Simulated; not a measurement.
## CuPd (Skaergaardite) under changes of volume

One of the cells (13.339 Å³/atom); the others are scaled copies at fixed shape and fractional positions:

```
Pd Cu
1.0
     2.98800    0.00000    0.00000
     0.00000    2.98800    0.00000
     0.00000    0.00000    2.98800
Pd Cu
1 1
Direct
  0.50000 0.50000 0.50000
  0.00000 0.00000 0.00000
```

- Program: an electronic-structure code
- Functional: r2SCAN
- Potentials or basis: all-electron LAPW, scalar-relativistic
- Cutoff: 296 eV (chosen from the basis error)
- Basis error allowed: 0.001 eV/atom
- k mesh: 9 × 9 × 9
- Occupations: fermi-dirac, width 0.05 eV
- Spin: no spin polarisation

| volume (Å³/atom) | energy over the lowest point (meV/atom) | pressure (GPa) |
| --- | --- | --- |
| 12.538 | 21.44 | 10.7 |
| 12.805 | 7.54 | 6.2 |
| 13.072 | 0.67 | 2.2 |
| 13.339 | 0.00 | -1.3 |
| 13.605 | 4.79 | -4.4 |
| 13.872 | 14.33 | -7.1 |
| 14.139 | ? | ? |

Task: What does the run at 14.139 Å³/atom give?

Result: Energy over the lowest point 28.12 meV/atom; pressure -9.5 GPa.

Worked out: A Birch-Murnaghan fit of order 3 (a polynomial in V^(-2/3)) to the other rows has its minimum at 13.23 Å³/atom with B0 = V·E''(V) = 170 GPa and B' = 5.4. It gives 28.10 meV/atom at 14.139 Å³/atom, against the run's 28.12, and -dE/dV = -9.4 GPa, against -9.5.

Energies are extrapolated to zero smearing.

Timing: 7 timed runs behind this (r2SCAN single point; inputs of 2 atoms) needed 8.8 to 11 s of wall time each (median 9.6 s), on one thread of Intel Xeon 6975P-C (Granite Rapids). Launch command: `dft run input.yaml --threads 1 --pin off --max-ram 3072MiB --backend cpu --events-out ev --progress --plain --runs-dir out`. The hosts were shared, and the program was a development build.
